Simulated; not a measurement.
Calculated field gradients at the nuclei for Zr3N4

The cell is a COD entry, atoms as given.

```cif
data_Zr3N4
_symmetry_space_group_name_H-M 'I-43d'
_symmetry_Int_Tables_number 220
_cell_length_a 6.7400
_cell_length_b 6.7400
_cell_length_c 6.7400
_cell_angle_alpha 90.000
_cell_angle_beta 90.000
_cell_angle_gamma 90.000
loop_
_atom_site_label
_atom_site_type_symbol
_atom_site_symmetry_multiplicity
_atom_site_Wyckoff_symbol
_atom_site_fract_x
_atom_site_fract_y
_atom_site_fract_z
Zr Zr 12 a 0.3750 0.0000 0.2500
N N 16 c 0.0630 0.0630 0.0630
```

One atom of each set is listed; the run and its k-mesh use a cell of 14 atoms with edges of 5.84, 5.84, 5.84 Å.

Computed with an electronic-structure code: DFT, PBE, plane waves and PAW, scalar-relativistic, 420 eV cutoff, Γ-centred 6×6×6 k-points, Fermi–Dirac smearing 0.02 eV.

Conventions: |V_zz| ≥ |V_yy| ≥ |V_xx|, η = (V_xx − V_yy)/V_zz, C_Q = eQV_zz/h.

Zr-91: I = 5/2, Q = -176.0 mb; N-14: I = 1, Q = 20.44 mb. Q values from Pyykkö, Mol. Phys. 116, 1328 (2018).

```csv
site,atoms,first shell,V_zz (10²¹ V/m²),η,C_Q (MHz)
Zr,6,8 N at 2.19–2.49 Å,14.01,0.00,-59.6
N,8,6 Zr at 2.19–2.49 Å,0.89,0.00,0.438
```

An axis of threefold or higher order runs through Zr and N, so V_zz lies along it and η is zero.

The calculated pressure of 8 GPa (PBE) comes partly from the unrelaxed atoms: it is 4.2 GPa once they are relaxed in the same cell. The largest force is 0.3 eV/Å, so the atoms aren't at the calculated equilibrium and relaxing them would move these values. Without spin–orbit coupling (the program notes it for Zr) the gradients can shift by some per cent, and by up to a factor of two, as the program warns. With a gap of 0.7 eV on this mesh, small gradients can still move by 0.1 × 10²¹ V/m² or more as the k-mesh gets denser.

Cost: of two timed runs behind this (inputs of 14 atoms), the shorter took 9.9 s of wall time and the longer 23 s, on one thread of Intel Xeon 6975P-C (Granite Rapids). Launch command: `dft run input.yaml --threads 1 --pin off --max-ram 2560MiB --backend cpu --events-out ev --progress --plain --runs-dir out`. The hosts were shared with other jobs. The program was a development build.
